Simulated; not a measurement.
# CaHCl: short molecular dynamics at 2600 K

All numbers below come from DFT PBEsol, scalar-relativistic, plane waves, PAW. Settings: plane waves to 420 eV, k-mesh 2×2×2 (shifted by 0.5, 0.5, 0.5 steps), Fermi–Dirac smearing 0.22 eV. The mesh is coarse. No spin polarisation.

18 atoms, starting at 1.10 times the perfect crystal's volume (space group P4/nmm, the cell as given, not relaxed at this level); constant energy, velocities drawn at 2600 K, fixed cell; 56 steps of 0.5 fs. The run is short and not equilibrated.

First frame:

```xyz
18
Lattice="-3.9753 3.9753 0.0000 0.0000 0.0000 -7.0825 -3.9753 -7.9506 0.0000" Properties=species:S:1:pos:R:3 pbc="T T T"
Ca   -3.9753   -1.9877   -6.0484
Ca   -3.9753    1.9877   -6.0484
Ca   -3.9753   -5.9630   -6.0484
Ca   -1.9877   -3.9753   -1.0340
Ca   -1.9877    0.0000   -1.0340
Ca   -5.9630   -3.9753   -1.0340
H    -3.9753   -3.9753    0.0000
H    -3.9753    0.0000    0.0000
H     0.0000    0.0000    0.0000
H    -1.9877   -1.9877    0.0000
H    -1.9877    1.9877    0.0000
H    -5.9630   -1.9877    0.0000
Cl   -3.9753   -1.9877   -2.1602
Cl   -3.9753    1.9877   -2.1602
Cl   -3.9753   -5.9630   -2.1602
Cl   -1.9877   -3.9753   -4.9223
Cl   -1.9877    0.0000   -4.9223
Cl   -5.9630   -3.9753   -4.9223
```

* Mean temperature over the second half: 1685 K
* Mean pressure over the second half (kinetic part included): 1.3 GPa
* Mean potential energy above the perfect crystal (as given, at volume ratio 1; besides heat the difference comes from the volume, 10 % larger, and the crystal's own forces of up to 1.11 eV/Å and pressure of 1.6 GPa; its own run had another smearing, without effect beside its gap): 117 meV/atom
* Drift of the conserved energy over the run: 0.042 meV/atom
* Mean-square drift of Ca from first to last step (mean shift of all atoms removed): 0.08 Å²
* Mean-square drift of Cl from first to last step (mean shift of all atoms removed): 0.13 Å²
* Mean-square drift of H from first to last step (mean shift of all atoms removed): 0.07 Å²

Pair distribution functions g(r), second half of the run, up to half the cell's height:

```csv
r (Å),Ca-Cl,Ca-H,Cl-H,H-H
1.65,0.0,0.0,0.0,0.0
1.75,0.0,0.5,0.0,0.0
1.85,0.0,1.3,0.0,0.0
1.95,0.0,1.9,0.0,0.0
2.05,0.0,4.3,0.0,0.0
2.15,0.0,7.7,0.0,0.0
2.25,0.0,8.4,0.7,1.0
2.35,0.0,4.2,0.3,1.5
2.45,0.0,3.9,0.7,1.6
2.55,0.3,2.1,0.6,3.5
```

Along the run (potential energy from its first value; pressure with the kinetic part):

```csv
t (fs),T (K),ΔE_pot (meV/atom),P (GPa)
0.0,2600,0.0,-0.3
1.0,2560,4.9,-0.2
2.0,2448,18.5,-0.1
3.0,2276,39.6,0.0
4.0,2069,65.0,0.2
5.0,1867,89.7,0.3
6.0,1717,108.1,0.5
7.0,1651,116.1,0.5
8.0,1670,113.7,0.5
9.0,1750,104.0,0.5
10.0,1855,91.1,0.5
11.0,1959,78.3,0.5
12.0,2048,67.5,0.5
13.0,2112,59.7,0.5
14.0,2146,55.5,0.5
15.0,2145,55.6,0.6
16.0,2104,60.7,0.7
17.0,2022,70.6,0.8
18.0,1904,85.1,0.9
19.0,1761,102.6,1.0
20.0,1610,121.1,1.2
21.0,1470,138.1,1.3
22.0,1365,151.0,1.5
23.0,1314,157.3,1.6
24.0,1326,155.7,1.7
25.0,1398,147.0,1.8
26.0,1505,133.8,1.8
27.0,1618,120.0,1.8
28.0,1705,109.3,1.8
```

Cost: 1 run of about 5.2 core-minutes (earlier runs that led there not counted), on Arm Neoverse V2 (shared hosts).